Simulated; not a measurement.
A crystal relaxed with r2SCAN+rVV10 has space group P4/mmm (No. 123) and a = 4.533 Å, c = 6.426 Å.

| atom | site | x | y | z |
| --- | --- | --- | --- | --- |
| Sn | 1d | 0.5000 | 0.5000 | 0.5000 |
| Te | 1b | 0.0000 | 0.0000 | 0.5000 |
| Te | 1c | 0.5000 | 0.5000 | 0.0000 |
| Xx | 1a | 0.0000 | 0.0000 | 0.0000 |

With r2SCAN the gap is 0.17 eV and direct, at R. HSE06 gives a direct gap of 0.30 eV at R. PBE gives a direct gap of 0.03 eV at R. (This is within a few times the smearing of 0.02 eV, so the filling near the edges can be smeared.) Meshes: r2SCAN 6×6×4, HSE06 4×4×4, PBE 6×6×4.

Question: Which element is Xx?
A. C
B. Ge
C. Si
D. Pb

Answer: D. Xx is Pb: SnPbTe2 (P4/mmm) from a database structure. Sn is surrounded by 6 Te at 3.21 Å; Te is surrounded by 4 Sn at 3.21 Å and 2 Pb at 3.21 Å; Te is surrounded by 4 Pb at 3.21 Å and 2 Sn at 3.21 Å; Pb is surrounded by 6 Te at 3.21 Å.

The values are computed, spin-unpolarised, and not measurements.

Spin-orbit coupling is left out; in compounds of Pb, Bi, Tl or Hg it can lower a gap by up to about 1 eV, split its edges or invert the bands.

Gaps or overlaps of about a tenth of an eV are at the limit of these meshes: between the points read a gap can be smaller or closed.

The meshes of the hybrids are coarse, so their gaps aren't converged to the digits shown.

Run times: 7 timed runs behind this (inputs of 4 atoms) needed 6.4 s to 2.4 min of wall time each (median 12 s), on 2 threads of Intel Xeon Platinum 8488C (Sapphire Rapids). Among them: PBE band structure, 6.4 s; r2SCAN single point, 7.4 s; r2SCAN+rVV10 relaxation, 39 s; HSE06 single point, 2.2 min. Each time covers all that its run computed. The hosts were shared, and the program was a development build.
